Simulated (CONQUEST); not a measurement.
## ZrTiN2 under changes of volume

One of the cells (11.124 Å³/atom); the others are scaled copies at fixed shape and fractional positions:

```
CELL_PARAMETERS angstrom
3.15874 0.00000 0.00000
0.00000 3.15874 0.00000
0.00000 0.00000 4.45966
ATOMIC_POSITIONS crystal
Zr 0.00000 0.00000 0.00000
Ti 0.50000 0.50000 0.50000
N 0.50000 0.50000 0.00000
N 0.00000 0.00000 0.50000
```

The cell comes from a database or a generator and needn't be the stable form of this composition.

- Program: CONQUEST 1.3
- Functional: PBE
- Potentials or basis: PseudoDojo NC PBE, DZP, grid of 36 × 36 × 48 points
- k mesh: 8 × 8 × 6
- Occupations: fermi-dirac, width 0.05 eV
- Spin: no spin polarisation

| volume (Å³/atom) | energy over the lowest point (meV/atom) | pressure (GPa) |
| --- | --- | --- |
| 10.457 | ? | ? |
| 10.679 | 12.67 | 10.2 |
| 10.902 | 2.70 | 4.6 |
| 11.124 | 0.00 | -0.7 |
| 11.347 | 5.05 | -6.1 |
| 11.569 | 16.35 | -9.9 |
| 11.792 | 32.47 | -13.6 |

**Question.** What does the run at 10.457 Å³/atom give?

**Answer.** Energy over the lowest point 31.40 meV/atom; pressure 17.0 GPa.

Worked out: A Birch-Murnaghan fit of order 3 (a polynomial in V^(-2/3)) to the other rows has its minimum at 11.08 Å³/atom with B0 = V·E''(V) = 260 GPa and B' = 5.8 at fixed shape and positions, which overstates the stiffness. It gives 32.29 meV/atom at 10.457 Å³/atom, against the run's 31.40, and -dE/dV = 17.7 GPa, against 17.0.

Energies are extrapolated to zero smearing.

Caveats: the basis of atomic orbitals isn't converged, which shifts pressures, moduli and gaps.

Timing: 7 timed runs behind this (PBE equation of state) needed 2.6 to 2.8 min of wall time each (median 2.6 min), on one thread of AMD EPYC 9R45 (Zen 5). Launch command: `Conquest`. The hosts were shared with other jobs.
